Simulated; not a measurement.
WO3 (Pm-3m) from a database of computed structures at its r2SCAN geometry, run in a plane-wave code at 4 levels of theory. No magnetic order and no zero-point or thermal motion.

The PBE+SOC input:
```yaml
crystal:
  lattice:
    - [3.7964302443, 0.0, 0.0]
    - [0.0, 3.7964302443, 0.0]
    - [0.0, 0.0, 3.7964302443]
  atoms:
    - { symbol: W, position: [0.0, 0.0, 0.0] }
    - { symbol: O, position: [0.0, 0.0, 0.5] }
    - { symbol: O, position: [0.0, 0.5, 0.0] }
    - { symbol: O, position: [0.5, 0.0, 0.0] }
kpoints:
  mp_grid: { grid: [6, 6, 6] }
  band_path:
    path: [[0.0, 0.0, 0.0], [0.0, 0.5, 0.0], [0.5, 0.5, 0.0], [0.5, 0.5, 0.5]]
    npoints: 1
hamiltonian:
  xc: pbe
scf:
  occupations: { method: fermi_dirac, width: 0.02 }
  n_extra_bands: 10
magnetization:
  noncollinear: true
  spin_orbit: true
output:
  forces: true
  stress: true
  eigenvalues: true
```

Main results, then, where recorded, the levels near the gap in eV from the Fermi energy (columns number the bands from 0), one row a point of the path (Γ, X, M, R):
```
Crystal: 4 atoms, lattice volume = 54.718 Å³
Symmetry: 48 space group operations + 48 with time reversal
Magnetic group: BNS 221.93 (UNI 1595)
```
```
Basis set: ecut = 420 eV, 1045 PW (Γ)
k-points: 20 of 216
SCF converged after 9 iterations
Free energy (F): -12112.846277 eV
Fermi energy:    6.436447 eV
--- Stress (GPa, compression-positive) ---
        5.448640       0.000000       0.000000
        0.000000       5.448640       0.000000
        0.000000       0.000000       5.448640
  P = ⅓ Tr σ = 5.4486 GPa (54.486 kbar)
```
```tsv
band_24	band_25	band_26	band_27	band_28	band_29	band_30	band_31	band_32	band_33	band_34	band_35	band_36	band_37
-1.425	-1.425	-1.404	-1.404	-1.221	-1.221	-1.221	-1.221	0.217	0.217	0.217	0.217	0.764	0.764
-2.629	-2.629	-1.734	-1.734	-1.365	-1.365	-1.265	-1.265	0.442	0.442	3.755	3.755	4.054	4.054
-2.512	-2.512	-2.170	-2.170	-2.145	-2.145	-0.268	-0.268	3.757	3.757	4.045	4.045	5.358	5.358
-5.589	-5.589	-0.270	-0.270	-0.250	-0.250	-0.250	-0.250	5.147	5.147	5.147	5.147	5.713	5.713
```

PBE+SOC gives an indirect gap of 0.47 eV, from R to Γ; the least direct gap is 1.44 eV at Γ.

r2SCAN. Against the first input these blocks differ (the band path and keys that only write files left aside):
```yaml
hamiltonian:
  xc: r2scan
scf:
  occupations: { method: fixed }
  n_extra_bands: 5
```
(magnetization left out)

```
Basis set: ecut = 500 eV, 1357 PW (Γ)
k-points: 20 of 216
SCF converged after 7 iterations
Free energy (F): -12104.317822 eV
Fermi energy:    5.775044 eV
--- Stress (GPa, compression-positive) ---
       -0.013019       0.000000       0.000000
        0.000000      -0.013019       0.000000
        0.000000       0.000000      -0.013019
  P = ⅓ Tr σ = -0.0130 GPa (-0.130 kbar)
```
```tsv
band_12	band_13	band_14	band_15	band_16	band_17	band_18
-1.223	-1.088	-1.088	-1.088	0.934	0.934	0.934
-2.522	-1.522	-1.114	-1.114	0.988	4.445	4.445
-2.294	-1.969	-1.969	-0.012	4.466	4.466	5.856
-5.507	0.000	0.000	0.000	5.883	5.883	5.883
```

The r2SCAN gap is indirect, 0.93 eV (R to Γ), below the direct gap of 2.02 eV at Γ. The mean stress is close to zero (-0.01 GPa).

**Question.** Another run on the same cell gave
```
Basis set: ecut = 420 eV, 1045 PW (Γ)
k-points: 10 of 64
hybrid outer 1: dexx = +1.727e-2 eV, tail = 4.88e-5 eV
hybrid outer 2: dexx = +1.102e-6 eV, tail = 1.07e-8 eV, Δε = 3.29e-3 eV
hybrid SCF converged: 2 outer / 11 inner (+4 warm-up)
Free energy (F): -12088.011353 eV
Fermi energy:    5.128577 eV
--- Stress (GPa, compression-positive) ---
       -2.873371       0.000000       0.000000
        0.000000      -2.873371       0.000000
        0.000000       0.000000      -2.873371
  P = ⅓ Tr σ = -2.8734 GPa (-28.734 kbar)
```
```tsv
band_12	band_13	band_14	band_15	band_16	band_17	band_18
-1.249	-1.105	-1.105	-1.105	1.678	1.678	1.678
-2.644	-1.587	-1.133	-1.133	1.739	5.522	5.522
-2.447	-2.067	-2.067	-0.012	5.547	5.547	7.115
-5.888	0.000	0.000	0.000	7.144	7.144	7.144
```
Which level of theory and mesh gave it?

**Answer.** It is HSE06, judged by the exchange loop and the size of the gap (a near hybrid could fit too), on 4×4×4; the blocks that differ from the first input, but for the band path:
```yaml
kpoints:
  mp_grid: { grid: [4, 4, 4] }
hamiltonian:
  xc: hse06
scf:
  occupations: { method: fixed }
  n_extra_bands: 5
```
(magnetization left out)
The HSE06 gap is indirect, 1.68 eV (R to Γ), below the direct gap of 2.78 eV at Γ. At this geometry HSE06 finds -2.9 GPa, compression counted positive: its own equilibrium volume is smaller. (The program warns that its thresholds are loose for a hybrid's stress.)

**Question.** Another run on the same cell gave
```
Basis set: ecut = 420 eV, 1045 PW (Γ)
k-points: 10 of 64
hybrid outer 1: dexx = +1.734e-2 eV, tail = 5.88e-5 eV
hybrid outer 2: dexx = +1.476e-6 eV, tail = 1.26e-7 eV, Δε = 5.33e-3 eV
hybrid SCF converged: 2 outer / 9 inner (+7 warm-up)
Free energy (F): -12094.098293 eV
Fermi energy:    5.128079 eV
```
```tsv
band_24	band_25	band_26	band_27	band_28	band_29	band_30	band_31	band_32	band_33	band_34	band_35	band_36	band_37
-1.250	-1.250	-1.248	-1.248	-1.010	-1.010	-1.010	-1.010	1.487	1.487	1.487	1.487	2.074	2.074
-2.617	-2.617	-1.588	-1.588	-1.202	-1.202	-1.049	-1.049	1.730	1.730	5.375	5.375	5.677	5.677
-2.489	-2.489	-2.074	-2.074	-2.046	-2.046	-0.013	-0.013	5.375	5.375	5.685	5.685	7.181	7.181
-5.805	-5.805	-0.002	-0.002	0.000	0.000	0.000	0.000	6.976	6.976	6.976	6.976	7.553	7.553
```
Which level of theory and mesh gave it?

**Answer.** It is HSE06+SOC, judged by the exchange loop and the size of the gap (a near hybrid could fit too), on 4×4×4; the blocks that differ from the first input, but for the band path:
```yaml
kpoints:
  mp_grid: { grid: [4, 4, 4] }
hamiltonian:
  xc: hse06
scf:
  occupations: { method: fixed }
  n_extra_bands: 10
output:
  eigenvalues: true
```
The HSE06+SOC gap is indirect, 1.49 eV (R to Γ), below the direct gap of 2.50 eV at Γ.

Small level splittings and stresses of the hybrids carry the error of their coarser meshes.

Totals of different functionals, or with and without spin-orbit coupling, can't be compared.

Only the levels marked +SOC include spin-orbit coupling.

The meshes of the hybrids are coarse, so their gaps aren't converged to the digits shown.

Cost: 7 timed runs behind this (inputs of 4 atoms) needed 1.6 to 91 s of wall time each (median 6.3 s), on 2 threads of Arm Neoverse V1. For example: PBE band structure, 1.6 s; r2SCAN single point, 2.6 s; PBE relaxation, 4.3 s; r2SCAN relaxation, 7.9 s; HSE06 single point, 22 s. Launch command: `dft run input.yaml --threads 2 --pin off --max-ram 2211MiB --backend cpu --events-out ev --progress --plain --runs-dir out`. This isn't a like-for-like benchmark. The hosts were shared, and the program was a development build.
